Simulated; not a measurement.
# Two states of GdSe

```
CELL_PARAMETERS angstrom
2.89131 5.78262 2.89131
2.89131 0.00000 2.89131
-2.89131 0.00000 2.89131
ATOMIC_POSITIONS crystal
Gd 0.00000 0.00000 0.00000
Gd 0.50000 0.00000 0.50000
Se 0.00000 0.50000 0.50000
Se 0.50000 0.50000 0.00000
```

Method: PBE; PAW, plane waves to 420 eV, 6×6×6 Γ-centred mesh, fermi-dirac occupations (width 0.0153 eV), atoms fixed.

State A: Gd1 down, Gd2 up (collinear spin). State B: Gd1 up, Gd2 up (collinear spin).

Task: Compare the two self-consistent states.

Result: State A is lower by 8.4 meV an atom at zero smearing. So small a gap isn't resolved on this mesh where a state is a metal.

```tsv
state	free energy (meV/atom)	largest moment in a small sphere (μB)	net moment (μB/cell)	gap on mesh (eV)	pressure (GPa)	largest force (eV/Å)
A	0.0	6.81	0.00	metal	2.7	0.00
B	8.3	6.78	13.62	metal	2.8	0.00
```

Origin: a database entry at a rescaled volume. Caveats: the k mesh is coarse if the cell is a metal; f shells without a U or exact exchange are poorly placed.

Two timed runs behind this (inputs of 4 atoms) needed 3 min of wall time each, on one thread of Intel Xeon Platinum 8375C (Ice Lake). The hosts were shared with other jobs. The program was a development build.
